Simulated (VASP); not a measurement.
# MgS (F-43m) in VASP: notebook

Aim: see how the results for MgS move with the level of theory and the settings. Levels: PBE0, HSE06, PBE. Tasks: band structure, G0W0 quasiparticle levels.

Everything below comes from runs of VASP 6.6.1. Logs are shortened: lines on timing, memory, paths and dates and some standing lists are left out, and cuts for length are marked.

**1. The crystal as given**

The structure is cubic, space group F-43m (No. 216). The conventional cell has a = 5.666 Å, b = 5.666 Å, c = 5.666 Å, α = 90.00°, β = 90.00°, γ = 90.00°. S (site symmetry -43m) has 4 Mg at 2.45 Å as nearest neighbours. Around Mg (site symmetry -43m) lie 4 S at 2.45 Å.

The cell comes from a database or a generator and needn't be the stable form of this composition.

**2. Band structure, PBE0**

POSCAR

```
MgS
1.0
    0.0000000000      2.8331200468      2.8331200468
    2.8331200468      0.0000000000      2.8331200468
    2.8331200468      2.8331200468      0.0000000000
S Mg
1 1
Direct
    0.2500000000      0.2500000000      0.2500000000
    0.0000000000      0.0000000000      0.0000000000
```

INCAR.step1

```
ALGO = Normal
EDIFF = 1E-5
ENCUT = 520
GGA = PE
ISIF = 2
ISMEAR = 0
LASPH = T
LCHARG = F
LREAL = F
LWAVE = T
NELM = 80
PREC = Accurate
SIGMA = 0.02
```

INCAR.step2

```
AEXX = 0.25
ALGO = Normal
EDIFF = 1E-6
ENCUT = 520
GGA = PE
HFRCUT = -1
ISIF = 2
ISMEAR = 0
ISTART = 1
LASPH = T
LCHARG = F
LHFCALC = T
LREAL = F
LWAVE = F
NELM = 80
PREC = Accurate
PRECFOCK = Fast
SIGMA = 0.02
```

KPOINTS

```
k-points
0
Gamma
  6 6 6
```

KPOINTS_OPT

```
path GXWKGLUWLK,UX
12
line-mode
reciprocal
 0.0000000000  0.0000000000  0.0000000000  G
 0.5000000000  0.0000000000  0.5000000000  X

 0.5000000000  0.0000000000  0.5000000000  X
 0.5000000000  0.2500000000  0.7500000000  W

 0.5000000000  0.2500000000  0.7500000000  W
 0.3750000000  0.3750000000  0.7500000000  K

 0.3750000000  0.3750000000  0.7500000000  K
 0.0000000000  0.0000000000  0.0000000000  G

 0.0000000000  0.0000000000  0.0000000000  G
 0.5000000000  0.5000000000  0.5000000000  L

 0.5000000000  0.5000000000  0.5000000000  L
 0.6250000000  0.2500000000  0.6250000000  U

 0.6250000000  0.2500000000  0.6250000000  U
 0.5000000000  0.2500000000  0.7500000000  W

 0.5000000000  0.2500000000  0.7500000000  W
 0.5000000000  0.5000000000  0.5000000000  L

 0.5000000000  0.5000000000  0.5000000000  L
 0.3750000000  0.3750000000  0.7500000000  K

 0.6250000000  0.2500000000  0.6250000000  U
 0.5000000000  0.0000000000  0.5000000000  X
```

Potentials or basis: VASP PAW PBE potentials, release 64 (S, Mg).

Launch:

```console
cat potpaw_PBE.64/S/POTCAR potpaw_PBE.64/Mg/POTCAR > POTCAR
cp INCAR.step1 INCAR
mpirun -np 1 vasp_std > vasp.out
cp INCAR.step2 INCAR
mpirun -np 1 vasp_std > vasp.out
```

OUTCAR:

```text
AEXX = 0.25
   EDIFF = 1E-6
   ENCUT = 520
   GGA = PE
   ISIF = 2
   ISMEAR = 0
   ISTART = 1
   LASPH = T
   LHFCALC = T
   LREAL = F
   NELM = 80
   PREC = Accurate
   PRECFOCK = Fast

 ion  position               nearest neighbor table
   1  0.250  0.250  0.250-   2 2.45   2 2.45   2 2.45   2 2.45
   2  0.000  0.000  0.000-   1 2.45   1 2.45   1 2.45   1 2.45

  LATTYP: Found a face centered cubic cell.
 ALAT       =     5.6662400936

  Lattice vectors:

 A1 = (   0.0000000000,   2.8331200468,   2.8331200468)
 A2 = (   2.8331200468,   0.0000000000,   2.8331200468)
 A3 = (   2.8331200468,   2.8331200468,   0.0000000000)

Analysis of symmetry for initial positions (statically):
=====================================================================
 Subroutine PRICEL returns:
 Original cell was already a primitive cell.

 Routine SETGRP: Setting up the symmetry group for a
 face centered cubic supercell.

 Subroutine GETGRP returns: Found 24 space group operations
 (whereof 24 operations were pure point group operations)
 out of a pool of 48 trial point group operations.

The static configuration has the point symmetry T_d .

Analysis of symmetry for dynamics (positions and initial velocities):
=====================================================================
 Subroutine PRICEL returns:
 Original cell was already a primitive cell.

 Routine SETGRP: Setting up the symmetry group for a
 face centered cubic supercell.

 Subroutine GETGRP returns: Found 24 space group operations
 (whereof 24 operations were pure point group operations)
 out of a pool of 48 trial point group operations.

The dynamic configuration has the point symmetry T_d .

 Subroutine INISYM returns: Found 24 space group operations
 (whereof 24 operations are pure point group operations),
 and found     1 'primitive' translations

----------------------------------------------------------------------------------------

                                     Primitive cell

  volume of cell :      45.4805

  direct lattice vectors                    reciprocal lattice vectors
     0.000000000  2.833120047  2.833120047    -0.176483874  0.176483874  0.176483874
     2.833120047  0.000000000  2.833120047     0.176483874 -0.176483874  0.176483874
     2.833120047  2.833120047  0.000000000     0.176483874  0.176483874 -0.176483874

  length of vectors
     4.006636794  4.006636794  4.006636794     0.305679036  0.305679036  0.305679036

  position of ions in fractional coordinates (direct lattice)
     0.250000000  0.250000000  0.250000000
     0.000000000  0.000000000  0.000000000

  ion indices of the primitive-cell ions
   primitive index   ion index
                 1           1
                 2           2

----------------------------------------------------------------------------------------

 KPOINTS: k-points

Automatic generation of k-mesh.
 Grid dimensions read from file:
 generate k-points for:    6    6    6

 Generating k-lattice:

  Cartesian coordinates                     Fractional coordinates (reciprocal lattice)
    -0.029413979  0.029413979  0.029413979     0.166666667  0.000000000  0.000000000
     0.029413979 -0.029413979  0.029413979     0.000000000  0.166666667  0.000000000
     0.029413979  0.029413979 -0.029413979     0.000000000  0.000000000  0.166666667

  Length of vectors
     0.050946506  0.050946506  0.050946506

  Shift w.r.t. Gamma in fractional coordinates (k-lattice)
     0.000000000  0.000000000  0.000000000

 Subroutine IBZKPT returns following result:
 ===========================================

 Found     16 irreducible k-points:

 Following reciprocal coordinates:
            Coordinates               Weight
  0.000000  0.000000  0.000000      1.000000
  0.166667  0.000000  0.000000      8.000000
  0.333333  0.000000  0.000000      8.000000
  0.500000  0.000000  0.000000      4.000000
  0.166667  0.166667  0.000000      6.000000
  0.333333  0.166667  0.000000     24.000000
[... 8 lines left out ...]
 -0.333333  0.333333  0.166667     24.000000
 -0.333333  0.500000  0.166667     12.000000
   k-points           NKPTS =     16   k-points in BZ     NKDIM =    216   number of bands    NBANDS=      8
   number of dos      NEDOS =    301   number of ions     NIONS =      2
   total plane-waves  NPLWV =  27000
   dimension x,y,z NGX =    30 NGY =   30 NGZ =   30
   dimension x,y,z NGXF=    60 NGYF=   60 NGZF=   60
   ions per type =               1   1
   NGX,Y,Z   is equivalent  to a cutoff of  12.45, 12.45, 12.45 a.u.
   NGXF,Y,Z  is equivalent  to a cutoff of  24.90, 24.90, 24.90 a.u.
 SYSTEM =  unknown system
   PREC   = accura    normal or accurate (medium, high low for compatibility)
   ISTART =      1    job   : 0-new  1-cont  2-samecut
   ICHARG =      0    charge: 1-file 2-atom 10-const
   ISPIN  =      1    spin polarized calculation?
   LNONCOLLINEAR =      F non collinear calculations
   LSORBIT =      F    spin-orbit coupling
   LASPH  =      T    aspherical Exc in radial PAW
   ENCUT  =  520.0 eV  38.22 Ry    6.18 a.u.   7.45  7.45  7.45*2*pi/ulx,y,z
   NELM   =     80;   NELMIN=  2; NELMDL=  0     # of ELM steps
   EDIFF  = 0.1E-05   stopping-criterion for ELM
   LREAL  =      F    real-space projection
   EDIFFG = 0.1E-04   stopping-criterion for IOM
   NSW    =      0    number of steps for IOM
   IBRION =     -1    ionic relax: 0-MD 1-quasi-New 2-CG
   NFREE  =      0    steps in history (QN), initial steepest desc. (CG)
   ISIF   =      2    stress and relaxation
   ISYM   =      3    0-nonsym 1-usesym 2-fastsym
   POTIM  = 0.5000    time-step for ionic-motion
   TEBEG  =    0.0;   TEEND  =   0.0 temperature during run
   PSTRESS=    0.0 pullay stress
   NELECT =       8.0000    total number of electrons
   NUPDOWN=      -1.0000    fix difference up-down
   EMIN   =  10.00;   EMAX   =-10.00  energy-range for DOS
   EFERMI =   0.00;   METHOD = LEGACY
   ISMEAR =     0;   SIGMA  =   0.02  broadening in eV -4-tet -1-fermi 0-gaus
   EFERMI_NEDOS =   21; number of points for ismear=-14 and -15
   IALGO  =     38    algorithm
   IMIX   =      1    mixing-type and parameters
     AMIX     =   0.40;   BMIX     =  1.00
     AMIX_MAG =   1.60;   BMIX_MAG =  1.00
  volume/ion in A,a.u.               =      22.74       153.46
  Fermi-wavevector in a.u.,A,eV,Ry     =   0.917269  1.733386 11.447692  0.841382
  Thomas-Fermi vector in A             =   2.042218
   LORBIT       =      0    0 simple, 1 ext, 2 COOP (PROOUT), +10 PAW based schemes
   GGA     = PE    functional components
   LHFCALC =     T    Hartree Fock is set to
   PRECFOCK=fast      Normal, Fast or Accurate (Low or Medium for compatibility)
   ENCUT4O =  -1.0   cutoff for four orbital integrals eV
   NKREDX  =     1    reduce k-point grid by
   NKREDY  =     1    reduce k-point grid by
   NKREDZ  =     1    reduce k-point grid by
   AEXX    =    0.2500 exact exchange contribution
   HFSCREEN=    0.0000 screening length (either q_TF or 0.3 A-1)
   HFSCREENC=   0.0000 screening length for correlation (either q_TF or 0.3 A-1)
   ENCUTFOCK=  -1.0 apply spherical cutoff to Coloumb kernel
   IVDW    =     0    specifies the selected vdW correction
   LEPSILON=     F    determine dielectric tensor
   LRPA    =     F    only Hartree local field effects (RPA)
 non-spin polarized calculation
 Gauss-broadening in eV      SIGMA  =   0.02
  energy-cutoff  :      520.00
  volume of cell :       45.48
 maximum number of plane-waves:      1243
 NGX is ok and might be reduce to    30
  NGX = 18; NGY = 18; NGZ = 18

 number of electron       8.0000001 magnetization

 Free energy of the ion-electron system (eV)
  ---------------------------------------------------
  ext. energy  EPLUGINS =         0.00000000
  ---------------------------------------------------
  free energy    TOTEN  =       -10.39547054 eV

  energy without entropy =      -10.39547054  energy(sigma->0) =      -10.39547054

 E-fermi :   0.0705     XC(G=0):  -6.6362

 val. band max:       -0.0639124829   @ k =   0.0000   0.0000   0.0000
 cond. band min:       5.1202815801   @ k =   0.0000   0.0000   0.0000
 fundamental gap:      5.1841940630
 Fermi energy:         0.0705310289

 k-point     1 :       0.0000    0.0000    0.0000
  band No.  band energies     occupation
      1     -12.5337      2.00000
      2      -0.0639      2.00000
      3      -0.0639      2.00000
      4      -0.0639      2.00000
      5       5.1203      0.00000
      6       9.8668      0.00000
      7       9.8668      0.00000
      8       9.8668      0.00000

 k-point     2 :       0.1667    0.0000    0.0000
  band No.  band energies     occupation
      1     -12.3669      2.00000
      2      -1.2004      2.00000
      3      -0.1639      2.00000
      4      -0.1639      2.00000
      5       6.1628      0.00000
      6       9.5956      0.00000
      7      10.1347      0.00000
      8      10.1347      0.00000

 k-point     3 :       0.3333    0.0000    0.0000
  band No.  band energies     occupation
      1     -11.9954      2.00000
      2      -2.8197      2.00000
      3      -0.3462      2.00000
      4      -0.3462      2.00000
      5       6.9014      0.00000
      6       9.8196      0.00000
      7       9.8196      0.00000
      8      10.0810      0.00000
[... 122 lines left out ...]
 k-point    15 :      -0.3333    0.3333    0.1667
  band No.  band energies     occupation
      1     -11.5975      2.00000
      2      -2.8507      2.00000
      3      -1.8859      2.00000
      4      -1.0414      2.00000
      5       7.4892      0.00000
      6       8.8999      0.00000
      7      10.3829      0.00000
      8      11.2720      0.00000

 k-point    16 :      -0.3333    0.5000    0.1667
  band No.  band energies     occupation
      1     -11.5336      2.00000
      2      -2.8126      2.00000
      3      -1.7730      2.00000
      4      -1.4356      2.00000
      5       6.6484      0.00000
      6       8.6919      0.00000
      7      11.3709      0.00000
      8      11.4247      0.00000

------------------------ aborting loop because EDIFF is reached ----------------------------------------

  FORCE on cell =-STRESS in cart. coord.  units (eV):
  Direction    XX          YY          ZZ          XY          YZ          ZX
  --------------------------------------------------------------------------------------
  -------------------------------------------------------------------------------------
  Total       -0.0999029     -0.0999029     -0.0999029      0.0000000     -0.0000000     -0.0000000
  in kB       -3.5193603     -3.5193603     -3.5193603      0.0000000     -0.0000000     -0.0000000
  external PRESSURE =      -3.5193603 kB  Pullay stress =       0.0000000 kB

 VOLUME and BASIS-vectors are now :
 -----------------------------------------------------------------------------
  energy-cutoff  :      520.00
  volume of cell :       45.48
      direct lattice vectors                 reciprocal lattice vectors
     0.000000000  2.833120047  2.833120047    -0.176483874  0.176483874  0.176483874
     2.833120047  0.000000000  2.833120047     0.176483874 -0.176483874  0.176483874
     2.833120047  2.833120047  0.000000000     0.176483874  0.176483874 -0.176483874

 POSITION                                       TOTAL-FORCE (eV/Angst)
 -----------------------------------------------------------------------------------
      1.41656      1.41656      1.41656        -0.000000     -0.000000      0.000000
      0.00000      0.00000      0.00000         0.000000      0.000000     -0.000000
 -----------------------------------------------------------------------------------
    total drift:                                0.000000      0.000001      0.000001

  FREE ENERGIE OF THE ION-ELECTRON SYSTEM (eV)
  ---------------------------------------------------
  free  energy   TOTEN  =       -10.3954705393 eV

  energy  without entropy=      -10.3954705393  energy(sigma->0) =      -10.39547054
```

Run time: 13 min. Hardware: 1 thread of Intel Xeon 6975P-C (Granite Rapids), shared host; peak memory 0.26 GiB.

Results:

```
Free energy             : -10.3955 eV
Pressure                : -0.4 GPa
Band gap on the k mesh  : 5.18 eV, direct
Band gap along the path : 5.18 eV, direct
```

Levels at the corners of the path, in eV from the valence-band top:
| point | band 1 | band 2 | band 3 | band 4 | band 5 | band 6 | band 7 | band 8 |
| --- | --- | --- | --- | --- | --- | --- | --- | --- |
| Γ | -12.47 | 0.00 | 0.00 | 0.00 | 5.18 | 9.93 | 9.93 | 9.93 |
| X | -11.48 | -3.09 | -1.14 | -1.14 | 5.56 | 7.48 | 13.36 | 14.49 |
| X | -11.48 | -3.09 | -1.14 | -1.14 | 5.56 | 7.48 | 13.36 | 14.49 |
| W | -11.47 | -2.51 | -2.02 | -1.44 | 7.30 | 10.00 | 10.11 | 10.54 |
| W | -11.47 | -2.51 | -2.02 | -1.44 | 7.30 | 10.00 | 10.11 | 10.54 |
| K | -11.49 | -2.72 | -2.05 | -0.90 | 6.57 | 8.89 | 11.68 | 12.25 |
| K | -11.49 | -2.72 | -2.05 | -0.90 | 6.57 | 8.89 | 11.68 | 12.25 |
| Γ | -12.47 | 0.00 | 0.00 | 0.00 | 5.18 | 9.93 | 9.93 | 9.93 |
| Γ | -12.47 | 0.00 | 0.00 | 0.00 | 5.18 | 9.93 | 9.93 | 9.93 |
| L | -11.72 | -3.44 | -0.37 | -0.37 | 6.94 | 9.57 | 9.57 | 10.56 |
| L | -11.72 | -3.44 | -0.37 | -0.37 | 6.94 | 9.57 | 9.57 | 10.56 |
| U | -11.49 | -2.72 | -2.05 | -0.90 | 6.57 | 8.89 | 11.68 | 12.25 |
| U | -11.49 | -2.72 | -2.05 | -0.90 | 6.57 | 8.89 | 11.68 | 12.25 |
| W | -11.47 | -2.51 | -2.02 | -1.44 | 7.30 | 10.00 | 10.11 | 10.54 |
| W | -11.47 | -2.51 | -2.02 | -1.44 | 7.30 | 10.00 | 10.11 | 10.54 |
| L | -11.72 | -3.44 | -0.37 | -0.37 | 6.94 | 9.57 | 9.57 | 10.56 |
| L | -11.72 | -3.44 | -0.37 | -0.37 | 6.94 | 9.57 | 9.57 | 10.56 |
| K | -11.49 | -2.72 | -2.05 | -0.90 | 6.57 | 8.89 | 11.68 | 12.25 |
| U | -11.49 | -2.72 | -2.05 | -0.90 | 6.57 | 8.89 | 11.68 | 12.26 |
| X | -11.48 | -3.09 | -1.14 | -1.14 | 5.56 | 7.48 | 13.36 | 14.49 |

Caveat: the PAW data sets were made with another functional, which shifts forces and pressure a little.

(Part 1 of 2 ends here.)
